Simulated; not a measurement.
Cell and atoms are relaxed with the symmetry kept. Start:

```
Li F
1.0
     0.00000    2.01400    2.01400
     2.01400    0.00000    2.01400
     2.01400    2.01400    0.00000
Li F
1 1
Cartesian
  0.0000 0.0000 0.0000
  2.0140 2.0140 2.0140
```

Level of theory: DFT PBE, scalar-relativistic, plane waves, PAW.

Settings: cutoff 420 eV, Γ-centred mesh 10×10×10 on the computed 2-atom cell, Gaussian smearing of 0.02 eV; no spin polarisation.

Task: What does it relax to?

Result: The volume increases by 0.24 Å³/atom to 8.41 Å³/atom, and the energy falls by 1.5 meV/atom. Final structure:
```
Li F
1.0
     0.00000    2.03353    2.03353
     2.03353    0.00000    2.03353
     2.03353    2.03353    0.00000
Li F
1 1
Direct
  0.00000 0.00000 0.00000
  0.50000 0.50000 0.50000
```

Course of the relaxation (steps run on the plane waves of an earlier cell, and the basis is chosen afresh near the end, so energy and pressure can step there; trial steps that raised the energy were taken back; energies are free energies):

| step | E − E_final (meV/atom) | P (GPa) | V (Å³/atom) |
| --- | --- | --- | --- |
| 1 | 1.5 | 2.12 | 8.17 |
| 2 | 1.1 | 1.37 | 8.24 |
| 3 | 1.1 | 0.02 | 8.38 |
| 4 | 0.1 | 0.28 | 8.38 |
| 5 | 0.2 | 0.03 | 8.41 |
| 6 | 0.0 | 0.04 | 8.41 |

Time and hardware: a run of the PBE cell relaxation behind this (2 atoms in its input) took 5.1 s (wall time) on one thread of Arm Neoverse V1. The command was `dft run input.yaml --threads 1 --pin off --max-ram 2560MiB --backend cpu --events-out ev --progress --plain --runs-dir out`. The host was shared with other jobs. The program was a development build.
